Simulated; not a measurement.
Cell and atoms are relaxed with the symmetry kept. Start:

```
As Ru
1.0
     5.42790    0.00000    0.00000
     0.00000    6.18340    0.00000
     0.00000    0.00000    2.96850
As Ru
4 2
Direct
  0.17000 0.36660 0.00000
  0.83000 0.63340 0.00000
  0.67000 0.13340 0.50000
  0.33000 0.86660 0.50000
  0.00000 0.00000 0.00000
  0.50000 0.50000 0.50000
```

Level of theory: DFT r2SCAN, scalar-relativistic, plane waves, PAW.

Plane waves to 500 eV, a k mesh through Γ of 6×6×10 on the computed 6-atom cell and Gaussian smearing (0.02 eV); no spin polarisation.

Question: What does it relax to?

Answer: The volume rises by 0.25 Å³/atom to 16.86 Å³/atom, and the energy falls by 2.2 meV/atom. Final structure:
```xyz
6
Lattice="5.4351 0.0000 0.0000 0.0000 6.2015 0.0000 0.0000 0.0000 3.0009" Properties=species:S:1:pos:R:3 pbc="T T T"
As    0.9286    2.2744    0.0000
As    4.5065    3.9272    0.0000
As    3.6461    0.8264    1.5005
As    1.7890    5.3752    1.5005
Ru    0.0000    0.0000    0.0000
Ru    2.7176    3.1008    1.5005
```

Cost: 1 run of about 7.2 core-minutes, on Arm Neoverse V2 (shared hosts).